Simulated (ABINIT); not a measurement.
# CuO (P-1) in ABINIT: further runs

Runs on CuO. Level: PBEsol. Tasks: single point.

Everything below comes from runs of ABINIT 10.8.3 (patched build). Logs are shortened: lines on timing, memory, paths and dates and some standing lists are left out, and cuts for length are marked. The log counts tension as positive stress, the text compression.

### 1 The crystal as given

The typed cell holds 4 atoms: a = 2.880 Å, b = 2.880 Å, c = 5.176 Å, α = 89.81°, β = 89.81°, γ = 89.22°.

The cell comes from a database or a generator and needn't be the stable form of this composition.

### 2 Single point, PBEsol

The input, run.abi:

```
pp_dirpath "./"
pseudos "Cu.upf, O.upf"

acell 2.8795009639 2.8795445824 5.1763974908 Angstrom
rprim
     1.0000000000     0.0000000000     0.0000000000
     0.0135690756     0.9999079359     0.0000000000
     0.0033798383     0.0033314483     0.9999887390
ntypat 2
znucl 29 8
natom 4
typat 1 1 2 2
xcart
     0.0369184058     2.7205248263     0.0000000000
     2.7372648430     0.0162940698     4.8909317075
     5.4578081029     0.0335336635     7.3352931889
     0.0905583946     5.4401041288     2.4465702261
chkprim 0
chksymtnons 0
tolsym 1.0e-6

ecut 46.0

kptopt 1
ngkpt 7 7 4
nshiftk 1
shiftk 0.0 0.0 0.0

ixc -116133

nband 30
occopt 3
tsmear 0.00183747

nstep 100
tolvrs 1.0e-10

iomode 3
prtwf 0
prteig 0
prtebands 0
enunit 1
prtden 1
prtvha 1
prtvclmb 1
prtpot 1
prtelf 1
```

Potentials or basis: PseudoDojo NC SR PBEsol v0.4.1 standard.

Run with:

```bash
$ abinit run.abi > log 2>&1
```

run.abo:

```text
.Version 10.8.3 of ABINIT
 Symmetries : space group P-1 (#  2); Bravais aP (primitive triclinic)
================================================================================
 Values of the parameters that define the memory need of the present run
     intxc =       0    ionmov =       0      iscf =       7    lmnmax =       6
     lnmax =       6     mgfft =      60  mpssoang =       3    mqgrid =    3001
     natom =       4  nloc_mem =       1    nspden =       1   nspinor =       1
    nsppol =       1      nsym =       2    n1xccc =    2501    ntypat =       2
    occopt =       3   xclevel =       2
       mpw =        4342          nfft =       77760          nkpt =          99
================================================================================
================================================================================

--------------------------------------------------------------------------------
------------- Echo of variables that govern the present computation ------------
--------------------------------------------------------------------------------
 -outvars: echo values of preprocessed input variables --------
            acell      5.4414682011E+00  5.4415506281E+00  9.7819735764E+00 Bohr
              amu      6.35460000E+01  1.59994000E+01
          chkprim           0
      chksymtnons           0
             ecut      4.60000000E+01 Hartree
           enunit           1
                       outvar_i_n : Printing only first  50 k-points.
              ixc     -116133
                       outvar_i_n : Printing only first  50 k-points.
         kptrlatt        7    0    0      0    7    0      0    0    4
          kptrlen      3.80902774E+01
            natom           4
            nband          30
            ngfft          36      36      60
             nkpt          99
            nstep         100
             nsym           2
           ntypat           2
                       prtocc : prtvol=0, do not print more k-points.
           occopt           3
        prtebands           0
           prteig           0
           prtelf           1
           prtpot           1
         prtvclmb           1
           prtvha           1
            prtwf           0
            rprim      1.0000000000E+00  0.0000000000E+00  0.0000000000E+00
                       1.3569075600E-02  9.9990793590E-01  0.0000000000E+00
                       3.3798383000E-03  3.3314483000E-03  9.9998873900E-01
          spgroup           2
           tolsym      1.00000000E-06
           tolvrs      1.00000000E-10
           tsmear      1.83747000E-03 Hartree
            typat      1  1  2  2
                       outvars : Printing only first  50 k-points.
           xangst      1.9536378999E-02  1.4396397388E+00  0.0000000000E+00
                       1.4484981751E+00  8.6224492478E-03  2.5881695997E+00
                       2.8881476687E+00  1.7745250389E-02  3.8816699900E+00
                       4.7921439731E-02  2.8787791278E+00  1.2946692094E+00
            xcart      3.6918405800E-02  2.7205248263E+00  0.0000000000E+00
                       2.7372648449E+00  1.6294067613E-02  4.8909317108E+00
                       5.4578081050E+00  3.3533663271E-02  7.3352931922E+00
                       9.0558396651E-02  5.4401041286E+00  2.4465702294E+00
             xred     -1.8295457449E-11  4.9999999963E-01  0.0000000000E+00
                       4.9999999998E-01 -3.6907543688E-10  5.0000000000E-01
                       9.9842396964E-01  1.6717800094E-03  7.4988709983E-01
                       1.5760303208E-03  9.9832821925E-01  2.5011290017E-01
            znucl       29.00000    8.00000

================================================================================

 chkinp: Checking input parameters for consistency.

================================================================================
== DATASET  1 ==================================================================

--- !DatasetInfo
iteration_state: {dtset: 1, }
dimensions: {natom: 4, nkpt: 99, mband: 30, nsppol: 1, nspinor: 1, nspden: 1, mpw: 4342, }
cutoff_energies: {ecut:  46.0, pawecutdg:  -1.0, }
electrons: {nelect:   5.00000000E+01, charge:   0.00000000E+00, occopt:   3.00000000E+00, tsmear:   1.83747000E-03, }
meta: {optdriver: 0, ionmov: 0, optcell: 0, iscf: 7, paral_kgb: 0, }
...

 Real(R)+Recip(G) space primitive vectors, cartesian coordinates (Bohr,Bohr^-1):
 R(1)=  5.4414682  0.0000000  0.0000000  G(1)=  0.1837739 -0.0024939 -0.0006128
 R(2)=  0.0738368  5.4410497  0.0000000  G(2)=  0.0000000  0.1837881 -0.0006123
 R(3)=  0.0330615  0.0325881  9.7818634  G(3)=  0.0000000  0.0000000  0.1022300
 Unit cell volume ucvol=  2.8961455E+02 bohr^3
 Angles (23,13,12)=  8.98065116E+01  8.98063492E+01  8.92225254E+01 degrees

 getcut: wavevector=  0.0000  0.0000  0.0000  ngfft=  36  36  60
         ecut(hartree)=     46.000   => boxcut(ratio)=   2.00903

--- Pseudopotential description ------------------------------------------------
- pspini: atom type   1  psp file is ./Cu.upf
12 -116133 2 -1 1492                          pspcod,pspxc,lmax,lloc,mmax
     nproj     2     2     2

- pspini: atom type   2  psp file is ./O.upf
12 -116133 2 -1 936                           pspcod,pspxc,lmax,lloc,mmax
     nproj     2     2     1

   2.78639942E+03                                ecore*ucvol(ha*bohr**3)
--------------------------------------------------------------------------------

================================================================================

--- !BeginCycle
iteration_state: {dtset: 1, }
solver: {iscf: 7, nstep: 100, nline: 4, wfoptalg: 0, }
tolerances: {tolvrs: 1.00E-10, }
...

     iter   Etot(hartree)      deltaE(h)  residm     vres2
 ETOT  1  -408.43375217702    -4.084E+02 3.708E-01 7.907E+03
 ETOT  2  -406.36222865966     2.072E+00 1.486E-01 2.394E+04
 ETOT  3  -411.38206223851    -5.020E+00 1.054E-01 1.707E+03
 ETOT  4  -411.63088784786    -2.488E-01 2.381E-02 7.330E+02
 ETOT  5  -411.74134071005    -1.105E-01 6.265E-03 3.582E+02
 ETOT  6  -411.77886663281    -3.753E-02 8.219E-03 1.339E+02
 ETOT  7  -411.81037984532    -3.151E-02 3.041E-03 2.139E+01
 ETOT  8  -411.81234334715    -1.964E-03 1.732E-03 2.380E+00
 ETOT  9  -411.81282944341    -4.861E-04 1.299E-03 2.981E-01
 ETOT 10  -411.81286606198    -3.662E-05 9.901E-04 1.029E-02
 ETOT 11  -411.81286739377    -1.332E-06 7.568E-04 8.149E-06
 ETOT 12  -411.81286739503    -1.265E-09 7.205E-04 1.484E-06
 ETOT 13  -411.81286739532    -2.880E-10 4.725E-04 3.127E-08
 ETOT 14  -411.81286739532     2.217E-12 3.053E-04 1.230E-08
 ETOT 15  -411.81286739532    -1.592E-12 2.725E-04 2.731E-10
 ETOT 16  -411.81286739532    -2.842E-12 1.041E-04 1.076E-11

 At SCF step   16       vres2   =  1.08E-11 < tolvrs=  1.00E-10 =>converged.

 Compute ELF
--------------------------------------------------------------------------------

 Compute kinetic energy density

 Compute gradient of the electron density
 Electron Localization Function (ELF) [min:0;max:1]
)     Maximum=    8.6000E-01  at reduced coord.    0.0000    0.1667    0.2000
)     Minimum=    9.8028E-04  at reduced coord.    0.0000    0.0000    0.7500
   Integrated=    7.6145E+01

--------------------------------------------------------------------------------
 End of ELF section

 Cartesian components of stress tensor (hartree/bohr^3)
  sigma(1 1)=  3.36680690E-05  sigma(3 2)=  3.46324977E-07
  sigma(2 2)=  3.48673865E-05  sigma(3 1)=  7.61077669E-07
  sigma(3 3)=  1.67980754E-04  sigma(2 1)=  3.44754968E-06

--- !ResultsGS
iteration_state: {dtset: 1, }
comment   : Summary of ground state results
lattice_vectors:
- [  5.4414682,   0.0000000,   0.0000000, ]
- [  0.0738368,   5.4410497,   0.0000000, ]
- [  0.0330615,   0.0325881,   9.7818634, ]
lattice_lengths: [   5.44147,    5.44155,    9.78197, ]
lattice_angles: [ 89.807,  89.806,  89.223, ] # degrees, (23, 13, 12)
lattice_volume:   2.8961455E+02
convergence: {deltae: -2.842E-12, res2:  1.076E-11, residm:  1.041E-04, diffor: null, }
etotal    :  -4.11812867E+02
entropy   :   0.00000000E+00
fermie    :   2.34762571E-01
cartesian_stress_tensor: # hartree/bohr^3
- [  3.36680690E-05,   3.44754968E-06,   7.61077669E-07, ]
- [  3.44754968E-06,   3.48673865E-05,   3.46324977E-07, ]
- [  7.61077669E-07,   3.46324977E-07,   1.67980754E-04, ]
pressure_GPa:  -2.3195E+00
xred      :
- [ -1.8295E-11,   5.0000E-01,   0.0000E+00, Cu]
- [  5.0000E-01,  -3.6908E-10,   5.0000E-01, Cu]
- [  9.9842E-01,   1.6718E-03,   7.4989E-01,  O]
- [  1.5760E-03,   9.9833E-01,   2.5011E-01,  O]
cartesian_forces: # hartree/bohr
- [ -0.00000000E+00,  -0.00000000E+00,  -0.00000000E+00, ]
- [ -0.00000000E+00,  -0.00000000E+00,  -0.00000000E+00, ]
- [  1.25942274E-04,  -1.56505738E-04,   1.73978757E-04, ]
- [ -1.25942274E-04,   1.56505738E-04,  -1.73978757E-04, ]
force_length_stats: {min:   0.00000000E+00, max:   2.65751971E-04, mean:   1.32875986E-04, }
...

 Integrated electronic density in atomic spheres:
 ------------------------------------------------
 Atom  Sphere_radius  Integrated_density
    1        2.00000         17.30407983
    2        2.00000         17.30465822
    3        2.00000          6.19495646
    4        2.00000          6.19495646
================================================================================

 ----iterations are completed or convergence reached----

 Mean square residual over all n,k,spin=   14.305E-08; max=  10.408E-05
 reduced coordinates (array xred) for    4 atoms
      -0.000000000018      0.499999999631      0.000000000000
       0.499999999982     -0.000000000369      0.500000000000
       0.998423969643      0.001671780009      0.749887099833
       0.001576030321      0.998328219252      0.250112900167
 rms dE/dt=  8.2382E-04; max dE/dt=  1.7009E-03; dE/dt below (all hartree)
    1       0.000000000000      0.000000000000      0.000000000000
    2       0.000000000000      0.000000000000      0.000000000000
    3      -0.000685310880      0.000842256317     -0.001700900044
    4       0.000685310880     -0.000842256317      0.001700900044

 cartesian coordinates (angstrom) at end:
    1      0.01953637899898     1.43963973879713     0.00000000000000
    2      1.44849817513061     0.00862244924775     2.58816959969393
    3      2.88814766866234     0.01774525038904     3.88166998998238
    4      0.04792143973104     2.87877912782607     1.29466920940548

 cartesian forces (hartree/bohr) at end:
    1     -0.00000000000000    -0.00000000000000    -0.00000000000000
    2     -0.00000000000000    -0.00000000000000    -0.00000000000000
    3      0.00012594227424    -0.00015650573813     0.00017397875663
    4     -0.00012594227424     0.00015650573813    -0.00017397875663
 frms,max,avg= 1.0849279E-04 1.7397876E-04   0.000E+00  0.000E+00  0.000E+00 h/b

 cartesian forces (eV/Angstrom) at end:
    1     -0.00000000000000    -0.00000000000000    -0.00000000000000
    2     -0.00000000000000    -0.00000000000000    -0.00000000000000
    3      0.00647621212848    -0.00804784863212     0.00894634736906
    4     -0.00647621212848     0.00804784863212    -0.00894634736906
 frms,max,avg= 5.5789235E-03 8.9463474E-03   0.000E+00  0.000E+00  0.000E+00 e/A
 length scales=  5.441468201058  5.441550628077  9.781973576448 bohr
              =  2.879500963900  2.879544582400  5.176397490800 angstroms
 Fermi (or HOMO) energy (eV) =   6.38822   Average Vxc (eV)= -12.18045
 Eigenvalues (   eV  ) for nkpt=  99  k points:
 kpt#   1, nband= 30, wtk=  0.00510, kpt=  0.0000  0.0000  0.0000 (reduced coord)
-106.07254 -106.06855  -63.76481  -63.76003  -63.72714  -63.71943  -63.41176  -63.40907
 -13.61142  -12.26531   -2.14671    0.74927    0.77797    2.52751    2.84020    2.84424
   2.99178    3.28715    3.53020    3.98895    3.99917    4.05099    4.13748    4.39220
   7.04048    7.07305    7.79450   12.39687   13.62054   19.84281
 prteigrs : prtvol=0 or 1, do not print more k-points.

--- !EnergyTerms
iteration_state     : {dtset: 1, }
comment             : Components of total free energy in Hartree
kinetic             :  1.95886707397859E+02
hartree             :  1.40914633561913E+02
xc                  : -5.43389725587453E+01
Ewald energy        : -2.40917464926285E+02
psp_core            :  9.62106150596266E+00
local_psp           : -3.90944958961436E+02
non_local_psp       : -7.20333805583378E+01
internal            : -4.11812374539070E+02
'-kT*entropy'       : -4.92856250180177E-04
total_energy        : -4.11812867395320E+02
total_energy_eV     : -1.12059989957590E+04
band_energy         : -4.23650150559391E+01
...

 Cartesian components of stress tensor (hartree/bohr^3)
  sigma(1 1)=  3.36680690E-05  sigma(3 2)=  3.46324977E-07
  sigma(2 2)=  3.48673865E-05  sigma(3 1)=  7.61077669E-07
  sigma(3 3)=  1.67980754E-04  sigma(2 1)=  3.44754968E-06

-Cartesian components of stress tensor (GPa)         [Pressure= -2.3195E+00 GPa]
- sigma(1 1)=  9.90548789E-01  sigma(3 2)=  1.01892326E-02
- sigma(2 2)=  1.02583393E+00  sigma(3 1)=  2.23916781E-02
- sigma(3 3)=  4.94216442E+00  sigma(2 1)=  1.01430413E-01

== END DATASET(S) ==============================================================
================================================================================

 -outvars: echo values of variables after computation  --------
            acell      5.4414682011E+00  5.4415506281E+00  9.7819735764E+00 Bohr
           etotal     -4.1181286740E+02
            fcart     -0.0000000000E+00 -0.0000000000E+00 -0.0000000000E+00
                      -0.0000000000E+00 -0.0000000000E+00 -0.0000000000E+00
                       1.2594227424E-04 -1.5650573813E-04  1.7397875663E-04
                      -1.2594227424E-04  1.5650573813E-04 -1.7397875663E-04
            rprim      1.0000000000E+00  0.0000000000E+00  0.0000000000E+00
                       1.3569075600E-02  9.9990793590E-01  0.0000000000E+00
                       3.3798383000E-03  3.3314483000E-03  9.9998873900E-01
           strten      3.3668069006E-05  3.4867386488E-05  1.6798075426E-04
                       3.4632497692E-07  7.6107766934E-07  3.4475496775E-06
           xangst      1.9536378999E-02  1.4396397388E+00  0.0000000000E+00
                       1.4484981751E+00  8.6224492478E-03  2.5881695997E+00
                       2.8881476687E+00  1.7745250389E-02  3.8816699900E+00
                       4.7921439731E-02  2.8787791278E+00  1.2946692094E+00
             xred     -1.8295457449E-11  4.9999999963E-01  0.0000000000E+00
                       4.9999999998E-01 -3.6907543688E-10  5.0000000000E-01
                       9.9842396964E-01  1.6717800094E-03  7.4988709983E-01
                       1.5760303208E-03  9.9832821925E-01  2.5011290017E-01
 Calculation completed.
```

Wall time 6.8 min (1 thread of Intel Xeon 6975P-C (Granite Rapids), shared host); peak memory 0.27 GiB.

What came out:

* Free energy: -11205.9990 eV
* Pressure: -2.3 GPa
* Largest force: 0.014 eV/Å
* Band gap on the k mesh: none (metal or under the smearing width)
* Valence electrons inside the program's atomic spheres: Cu 17.30; O 6.20

Forces in eV/Å, atoms in the order of the input:
```
Cu   0.000  0.000  0.000
Cu   0.000  0.000  0.000
O    0.006 -0.008  0.009
O   -0.006  0.008 -0.009
```

Stress tensor (GPa, compression positive):
```
-0.99 -0.10 -0.02
-0.10 -1.03 -0.01
-0.02 -0.01 -4.94
```

Levels at points of the mesh, in eV from the Fermi level:
```tsv
k point	band 22	band 23	band 24	band 25	band 26	band 27	band 28	band 29
(0.00, 0.00, 0.00)	-2.34	-2.25	-2.00	0.65	0.68	1.41	6.01	7.23
(0.00, 0.00, 0.50)	-2.29	-1.51	-1.51	0.07	0.07	3.48	3.48	11.41
```

Caveat: the run has no spin polarisation; semilocal functionals often make such compounds metallic where correlation or magnetic order opens a gap, which also shifts bond lengths. With open d or f shells a metallic result of PBEsol can be an artefact of self-interaction; +U or a hybrid may open a gap.

(Continued in part 2 of 2.)
